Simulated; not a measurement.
Input for the program (plane-wave DFT, PAW):

```yaml
crystal:
  lattice:
    - [3.2745490558, 0.0, 0.0]
    - [-1.6372745279, 2.8358426683, 0.0]
    - [0.0, 0.0, 14.271945679]
  atoms:
    - { symbol: Ti, position: [0.3333333333, 0.6666666667, 0.0784918784] }
    - { symbol: Ti, position: [0.3333333333, 0.6666666667, 0.4215081216] }
    - { symbol: Ti, position: [0.6666666667, 0.3333333333, 0.5784918784] }
    - { symbol: Ti, position: [0.6666666667, 0.3333333333, 0.9215081216] }
    - { symbol: Sn, position: [0.3333333333, 0.6666666667, 0.75] }
    - { symbol: Sn, position: [0.6666666667, 0.3333333333, 0.25] }
    - { symbol: C, position: [0.0, 0.0, 0.0] }
    - { symbol: C, position: [0.0, 0.0, 0.5] }
basis:
  ecutwfc: 420
kpoints:
  mp_grid: { grid: [12, 12, 4] }
hamiltonian:
  xc: pbe
scf:
  occupations: { method: gaussian, width: 0.1 }
output:
  forces: true
  stress: true
  eigenvalues: true
relax:
  adjacent_minimum: "off"
  f_tol: 0.01
  max_steps: 30
  cell: { stress_tol: 0.1, fix: [volume] }
```

Command:
```bash
dft run input.yaml --threads 2 --pin off --max-ram 5120MiB --backend cpu --events-out ev --progress --plain --runs-dir out
```

Level of theory: DFT PBE, scalar-relativistic, plane waves, PAW.

From the run's log, abridged (final results; tables in files aren't shown):

```
SCF 5 converged in 7 iterations: F = -22554.411774 eV  dr2 = 8.77e-15
SCF converged after 7 iterations
Free energy (F): -22554.411774 eV
Harris-Foulkes:  -22554.411774 eV  (|F-HF|=0.00e0)
Internal energy: -22554.385896 eV  (E = F + TS)
E sigma→0 (E₀):  -22554.398835 eV
Entropy (-TS):   -0.025878 eV (-3.235 meV/atom)
Fermi energy:    12.723823 eV
--- Per-component energies (eV) ---
  E_band       = -754.454674
  E_kinetic    = 1631.697366
  E_local      = -5177.976549  (includes V_loc(G=0)·N_el)
  E_nonlocal   = 17.090936
  E_hartree    = 2490.197744
  E_xc         = -1250.924043
  E_vxc        = -799.216216  (∫ρ·V_xc dr)
  E_paw        = -12660.559646  (= ΣΔE_a)
  E_vpaw       = -1406.446222  (= ΣTr[D̂ρ^β])
  E_aug_tail   = 0.000519  (compensation charges beyond the density's cutoff)
  E_ewald      = -7603.912222
  E_smearing   = -0.025878  (= −TS)
--- Forces (eV/Å), atoms counted from 1 ---
  atom   1  Ti     0.00000000     0.00000000    -0.00076617
  atom   2  Ti     0.00000000     0.00000000     0.00076617
  atom   3  Ti     0.00000000     0.00000000    -0.00076617
  atom   4  Ti     0.00000000     0.00000000     0.00076617
  atom   5  Sn     0.00000000     0.00000000     0.00000000
  atom   6  Sn     0.00000000     0.00000000     0.00000000
  atom   7  C      0.00000000     0.00000000     0.00000000
  atom   8  C      0.00000000     0.00000000     0.00000000
--- Stress (GPa, compression-positive) ---
      -10.017474       0.000000       0.000000
        0.000000     -10.017474       0.000000
        0.000000       0.000000     -10.009676
  P = ⅓ Tr σ = -10.0149 GPa (-100.149 kbar)
--- Band table (eV; the first three rows and the last of 57) ---
  k-point 0: bands = ["-44.4906", "-44.4906", "-44.4255", "-44.4254", "-20.9674", "-20.9663", "-20.6552", "-20.6540", "-20.6222", "-20.6222", "-20.6221", "-20.6221", "-20.5602", "-20.5602", "-20.5602", "-20.5602", "-8.8391", "-8.8391", "-8.8391", "-8.8391", "-8.7252", "-8.7250", "-8.6327", "-8.6327", "-8.6327", "-8.6327", "1.3187", "1.5530", "2.4464", "2.8812", "7.0992", "8.1362", "9.0561", "9.8569", "9.8569", "9.8697", "9.8697", "10.1880", "12.8921", "12.8921", "12.8970", "12.8970", "13.2651", "13.3642", "13.8402", "13.8402", "13.9289", "13.9289", "14.7118", "14.7118", "14.7272"]
  k-point 1: bands = ["-44.4906", "-44.4906", "-44.4255", "-44.4254", "-20.9672", "-20.9664", "-20.6550", "-20.6542", "-20.6222", "-20.6222", "-20.6221", "-20.6221", "-20.5602", "-20.5602", "-20.5602", "-20.5602", "-8.8391", "-8.8391", "-8.8391", "-8.8391", "-8.7251", "-8.7250", "-8.6327", "-8.6327", "-8.6327", "-8.6327", "1.3456", "1.5080", "2.5184", "2.8223", "7.2083", "7.8925", "9.3120", "9.8587", "9.8587", "9.8678", "9.8678", "10.0630", "12.8928", "12.8928", "12.8963", "12.8963", "13.2826", "13.3521", "13.8528", "13.8528", "13.9155", "13.9155", "14.7142", "14.7142", "14.7250"]
  k-point 2: bands = ["-44.4906", "-44.4906", "-44.4254", "-44.4254", "-20.9668", "-20.9668", "-20.6546", "-20.6546", "-20.6221", "-20.6221", "-20.6221", "-20.6221", "-20.5602", "-20.5602", "-20.5602", "-20.5602", "-8.8391", "-8.8391", "-8.8391", "-8.8391", "-8.7251", "-8.7251", "-8.6327", "-8.6327", "-8.6327", "-8.6327", "1.4185", "1.4185", "2.6763", "2.6763", "7.5033", "7.5033", "9.7330", "9.7330", "9.8633", "9.8633", "9.8633", "9.8633", "12.8945", "12.8945", "12.8945", "12.8945", "13.3201", "13.3201", "13.8837", "13.8837", "13.8837", "13.8837", "14.7197", "14.7197", "14.7197"]
  k-point 56: bands = ["-44.4352", "-44.4352", "-44.4352", "-44.4352", "-20.8612", "-20.8612", "-20.8612", "-20.8612", "-20.8066", "-20.8066", "-20.6504", "-20.6504", "-20.6289", "-20.6289", "-20.6287", "-20.6287", "-8.7564", "-8.7564", "-8.7518", "-8.7518", "-8.7021", "-8.7021", "-8.7017", "-8.7017", "-8.5975", "-8.5975", "2.8358", "2.8358", "7.2767", "7.2767", "8.7488", "8.7488", "8.8834", "8.8834", "9.5227", "9.5227", "10.0891", "10.0891", "10.4372", "10.4372", "11.0697", "11.0697", "12.6421", "12.6421", "13.0492", "13.0492", "14.1307", "14.1307", "14.2215", "14.2215", "14.4750"]
--- Relaxed structure (4 steps of the walk, 4 accepted, 1 SCFs on fresh bases) ---
  F+E_penalty+E_count = -22554.41177396 eV   max|allowed force component| = 7.662e-4 eV/Å   (the final SCF, on the basis selected at the relaxed cell)
  cell:  # Å, volume = 132.5308 Å³
    - [3.27011184, 0.0, 0.0]
    - [-1.63505592, 2.83199992, 0.0]
    - [0.0, 0.0, 14.31070313]
  atoms:
    - { symbol: Ti, position: [0.33333333, 0.66666666, 0.07695425] }
    - { symbol: Ti, position: [0.33333333, 0.66666666, 0.42304574] }
    - { symbol: Ti, position: [0.66666666, 0.33333333, 0.57695425] }
    - { symbol: Ti, position: [0.66666666, 0.33333333, 0.92304574] }
    - { symbol: Sn, position: [0.33333333, 0.66666666, 0.75] }
    - { symbol: Sn, position: [0.66666666, 0.33333333, 0.25] }
    - { symbol: C, position: [0.0, 0.0, 0.0] }
    - { symbol: C, position: [0.0, 0.0, 0.5] }
```

The relaxation met its thresholds.

It took 57 s on 2 threads of Arm Neoverse V1 (shared host), peak memory 0.62 GiB.